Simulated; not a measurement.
**GaP: one atom moved over a plane**

The calculation used DFT PBE, scalar-relativistic, plane waves, PAW. The runs took a 420 eV cutoff, a Γ-centred 8×8×8 mesh and Gaussian smearing (0.05 eV). No spin polarisation. Energies are free energies at this smearing, counted from the undisturbed cell; pressure is positive in compression.

The starting cell (relaxed at this level):

```
Ga P
1.0
     0.00000    2.75254    2.75254
     2.75254    0.00000    2.75254
     2.75254    2.75254    0.00000
Ga P
1 1
Cartesian
  0.0000 0.0000 0.0000
  4.1288 4.1288 4.1288
```

Atom 2 (P) is moved by p along (0.707, 0.707, 0.000) and q along (0.000, 0.000, 1.000) (Å), all else fixed. Points are written (p, q).

p was sampled at -0.300, -0.150, 0.000, 0.150, 0.300 and q at -0.300, -0.150, 0.000, 0.150, 0.300.

**Question.** Where on the computed points is the energy highest, and how high?

**Answer.** At (-0.300, 0.300), (0.300, 0.300): 1.31 eV/cell.

**Question.** Away from (0, 0), which computed point is lowest?

**Answer.** (0.000, -0.150), (0.000, 0.150): 0.10 eV/cell.

The map, in eV/cell:

| p \ q | -0.300 | -0.150 | 0.000 | 0.150 | 0.300 |
| --- | --- | --- | --- | --- | --- |
| -0.300 | 0.51 | 0.36 | 0.43 | 0.75 | 1.31 |
| -0.150 | 0.43 | 0.17 | 0.11 | 0.26 | 0.63 |
| 0.000 | 0.41 | 0.10 | 0.00 | 0.10 | 0.41 |
| 0.150 | 0.43 | 0.17 | 0.11 | 0.26 | 0.63 |
| 0.300 | 0.51 | 0.36 | 0.43 | 0.75 | 1.31 |

Run times: 13 of the runs behind this (PBE single point; inputs of 2 atoms) needed 2.5 to 6.3 s of wall time each (median 3.9 s), on 1 to 2 threads of Intel Xeon Platinum 8259CL (Skylake/Cascade Lake) or Intel Xeon Platinum 8488C (Sapphire Rapids). The hosts were shared, so the times are rough. The program was a development build.
